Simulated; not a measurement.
# ClF3: Field gradients at the nuclei

The cell is a computed structure from the Materials Project (it need not be an observed phase).

```cif
data_ClF3
_symmetry_space_group_name_H-M 'Pnma'
_symmetry_Int_Tables_number 62
_cell_length_a 8.5735
_cell_length_b 6.0524
_cell_length_c 4.3968
_cell_angle_alpha 90.000
_cell_angle_beta 90.000
_cell_angle_gamma 90.000
loop_
_atom_site_label
_atom_site_type_symbol
_atom_site_symmetry_multiplicity
_atom_site_Wyckoff_symbol
_atom_site_fract_x
_atom_site_fract_y
_atom_site_fract_z
Cl Cl 4 c 0.1603 0.7500 0.6147
F5 F 4 c 0.0440 0.7500 0.9033
F6 F 8 d 0.8470 0.9639 0.3686
```

One atom of each set is listed.

The numbers come from a DFT calculation (r2SCAN, plane waves and PAW, scalar-relativistic, 500 eV cutoff, Γ-centred 4×5×7 k-points, Fermi–Dirac smearing 0.05 eV).

V_zz is the principal component of the electric field gradient with the largest magnitude, η = (V_xx − V_yy)/V_zz and C_Q = eQV_zz/h.

³⁷Cl: I = 3/2, Q = -63.93 mb. Nuclear quadrupole moments: year-2017 set (Pyykkö).

Task: Which values are expected at the nuclei?

Result: 

```json
{"site": "Cl", "atoms": "4", "first shell": "3 F at 1.61–1.73 Å", "V_zz (10²¹ V/m²)": "-73.9", "η": "0.07", "C_Q (MHz)": "114"}
{"site": "F5", "atoms": "4", "first shell": "1 Cl at 1.61 Å", "V_zz (10²¹ V/m²)": "41.1", "η": "0.04", "C_Q (MHz)": "–"}
{"site": "F6", "atoms": "8", "first shell": "1 Cl at 1.73 Å", "V_zz (10²¹ V/m²)": "26.2", "η": "0.15", "C_Q (MHz)": "–"}
```

At F5 and F6 V_zz points along its bond to Cl (within 4°) in each case. At Cl V_zz stands upright on the plane through its three neighbours (within 1°).

F has no stable isotope with a ground-state quadrupole moment in the table, so no C_Q is given.

Hardware: 1 thread of Arm Neoverse V1 (aarch64; 8 cores open to the job, memory cap 2.5 GiB, no GPU), a shared host with a load of 0.3 a core. Wall time 1.7 min, CPU time 1.7 min, peak memory 1.1 GiB.
